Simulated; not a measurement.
Settings compared: KSbO3

input.yaml:

```yaml
crystal:
  lattice:
    - [2.110195, -4.931763, 0.0]
    - [2.110195, -2.014427, -4.501601]
    - [4.707957, 4.931763, 0.0]
  atoms:
    - { symbol: K, position: [0.712, 0.644, 0.068] }
    - { symbol: K, position: [0.288, 0.356, 0.932] }
    - { symbol: Sb, position: [0.322, 0.839, 0.483] }
    - { symbol: Sb, position: [0.678, 0.161, 0.517] }
    - { symbol: O, position: [0.75, 0.77, 0.66] }
    - { symbol: O, position: [0.14, 0.09, 0.66] }
    - { symbol: O, position: [0.43, 0.48, 0.66] }
    - { symbol: O, position: [0.25, 0.23, 0.34] }
    - { symbol: O, position: [0.86, 0.91, 0.34] }
    - { symbol: O, position: [0.57, 0.52, 0.34] }
  symmetry: { tolerance: 0.0003 }
kpoints:
  mp_grid: { grid: [4, 4, 4], shift: [0, 0, 0] }
magnetization:
  spin_polarized: false
scf:
  occupations: { method: fermi_dirac }
hamiltonian:
  pseudopotentials: { kind: paw }
  xc: pbe
basis:
  ecutwfc: 420
output:
  forces: true
  stress: true
  eigenvalues: true
```

Launch command:

```bash
dft run input.yaml --threads 1 --pin off --max-ram 2560MiB --backend cpu --events-out ev --progress --plain --runs-dir out
```

Origin of the cell: a database entry, scaled a little.

The smearing width isn't typed, so it takes its default of 0.1 eV.

Output of this run (shortened):

```
Warning: crystal.lattice misses the space group found at crystal.symmetry.tolerance 3.0e-4 in a digit that the deck types, which is why this is a warning: making the lattice exact moves one o […]
Pseudopotentials: kind: paw
Pseudopotential: K, paw, valence charge 9, recommended cutoff 420 eV (normal), K.paw
Pseudopotential: Sb, paw, valence charge 15, recommended cutoff 420 eV (normal), Sb.paw
Pseudopotential: O, paw, valence charge 6, recommended cutoff 420 eV (normal), O.paw
Functional definition: PBE
  exchange = pbe_x(kappa = kappa, mu = beta*pi^2/3)
  correlation = pbe_c(beta = beta)
Crystal: 10 atoms, lattice volume = 151.369 Å³
Basis set: ecut = 420 eV, 2979 PW (Γ), exchange–correlation on 72×72×96 points (8 copies of the dense FFT grid, shifted against one another)
Bands: 52, of which v1, the nominal top of the filled ones, is band 42 counted from 1 (41 counted from 0)
Symmetry: 6 space group operations
[… 8 lines left out …]
Initial density: superposition of atomic densities (neutral atoms: chi_scale 0, normalization atom), corrected by the library's trained network
Functional: x = pbe(κ = 0.804, μ = 0.219515), c = pbe(β = 0.066725)
SCF iter   1: F=—  HF=-19447.840860 eV  Δρ=1.65e-3  dr2=1.69e-3  defer=16
SCF iter   2: F=—  HF=-19447.841190 eV  Δρ=8.40e-4  dr2=3.87e-4  defer=18
SCF iter   3: F=—  HF=-19447.841880 eV  Δρ=3.41e-4  dr2=9.83e-5  defer=9
SCF iter   4: F=—  HF=-19447.842069 eV  Δρ=7.24e-5  dr2=1.04e-5  defer=9
SCF iter   5: F=—  HF=-19447.842088 eV  Δρ=4.79e-5  dr2=3.24e-6  defer=9
SCF iter   6: F=—  HF=-19447.842087 eV  Δρ=1.17e-5  dr2=1.76e-7  defer=9
SCF iter   7: F=-19447.842088 eV  HF=-19447.842088 eV  Δρ=2.11e-6  dr2=5.25e-9
SCF 1 converged in 7 iterations: F = -19447.842088 eV  dr2 = 5.25e-9
SCF converged after 7 iterations
Free energy (F): -19447.842088 eV
Harris-Foulkes:  -19447.842088 eV  (|F-HF|=9.14e-9)
Internal energy: -19447.842076 eV  (E = F + TS)
E sigma→0 (E₀):  -19447.842082 eV
Entropy (-TS):   -0.000011 eV (-0.001 meV/atom)
Fermi energy:    7.512670 eV
--- Per-component energies (eV) ---
  E_band       = -578.960792
  E_kinetic    = 1987.599885
  E_local      = -7862.045490  (includes V_loc(G=0)·N_el)
  E_nonlocal   = 1055.945004
  E_hartree    = 3311.124716
  E_xc         = -993.214815
  E_vxc        = -1092.355742  (∫ρ·V_xc dr)
  E_paw        = -11680.479556  (= ΣΔE_a)
  E_vpaw       = -1290.369893  (= ΣTr[D̂ρ^β])
  E_aug_tail   = 0.014578  (compensation charges beyond the density's cutoff)
  E_ewald      = -5266.786399
  E_smearing   = -0.000011  (= −TS)
  Σ components = -19447.842088   (vs F -19447.842088, Δ=0.00e0)
--- Forces (eV/Å), atoms counted from 1 ---
  atom   1  K     -0.375527    -0.160680    -0.104131
  atom   2  K      0.375527     0.160680     0.104131
  atom   3  Sb    -1.037616    -0.443973    -0.287724
[… 2 lines left out …]
  atom   6  O      0.376072     2.257224     0.485527
  atom   7  O      1.247141    -0.670626     1.862022
  atom   8  O     -1.892395     0.082346     1.372693
  atom   9  O     -0.376072    -2.257224    -0.485527
  atom  10  O     -1.247141     0.670626    -1.862022
  max |Σ_I F_I| component: 2.22e-16 eV/Å
--- Stress (GPa, compression-positive) ---
       10.028493       1.994902       1.292830
        1.994902       6.219751       0.553174
        1.292830       0.553173       5.724670
  P = ⅓ Tr σ = 7.3243 GPa (73.243 kbar)
```

The same input was run again with these changes:

1. `scf.lower_state_search` default → standard; `hamiltonian.xc` pbe → revpbe; `magnetization` { spin_polarized: false } → { spin_polarized: true } (starts: flip); typed moments: none
2. `scf.lower_state_search` default → "off"; `accuracy` default → low
3. `crystal.symmetry` { tolerance: 0.0003 } → { detect: false }
4. `magnetization` { spin_polarized: false } → { spin_polarized: true, initial_magnetization: 1 }; `scf.max_iter` default → 60; typed moments: none

```tsv
run	end	SCF iterations	P (GPa)	max force component (eV/Å)	moment (μB)	ΔE(σ→0) (meV/atom)
base	converged	7	7.32	2.257	–	0
1	converged	10	9.77	2.309	0.00	–
2	converged	7	7.32	2.257	–	0.00
3	converged	8	7.32	2.257	–	0.00
4	converged	16	7.32	2.257	0.00	0.00
```

Energies are compared only where functional, datasets, charge and starting cell are the same.

Caveats of the base run: no spin-orbit coupling, though heavy elements are present; the database entry stands far from equilibrium and may be faulty.

Run 1: forces of this functional can be a tenth off on datasets made under PBE; spin is on but no moment was typed.
Run 4: a starting moment was lost.

The base run ran for 4.2 s on 1 thread of Intel(R) Xeon(R) 6975P-C (Granite Rapids) (shared host), peak memory 0.48 GiB, from the program's own first density.
